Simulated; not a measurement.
Crystal: LuAs.

```
CELL_PARAMETERS angstrom
0.00000 2.83819 2.83819
2.83819 0.00000 2.83819
2.83819 2.83819 0.00000
ATOMIC_POSITIONS crystal
Lu 0.50000 0.50000 0.50000
As 0.00000 0.00000 0.00000
```

The cell is a database's computed one.

Base run:

| Property | Result |
| --- | --- |
| Program | unnamed code |
| Functional | PBEsol |
| Potentials or basis | all-electron PAW datasets made for the crystal |
| Cutoff | 340 eV |
| Density cutoff | 1360 eV |
| k mesh | 8 × 8 × 8 |
| Occupations | fermi-dirac, width 0.05 eV |
| Spin | no spin polarisation |

Its results: pressure -2.8 GPa.

Problem. The run is repeated on the same cell with these changes: potentials or basis from all-electron PAW datasets made for the crystal to all-electron LAPW, non-relativistic; cutoff from 340 eV to 242 eV; density cutoff from 1360 eV to 967 eV. What comes out?

Solution. Pressure 1.1 GPa.

Caveats: relativity is left out, which matters for the heavier elements (some runs).

Not every run made on this cell is shown here.

Of two timed runs behind this (inputs of 2 atoms), the shorter took 12 s of wall time and the longer 16 s, on one thread of AMD EPYC 7R43 (Zen 3). For example: PBEsol band structure, 16 s. The hosts were shared, and the program was a development build.
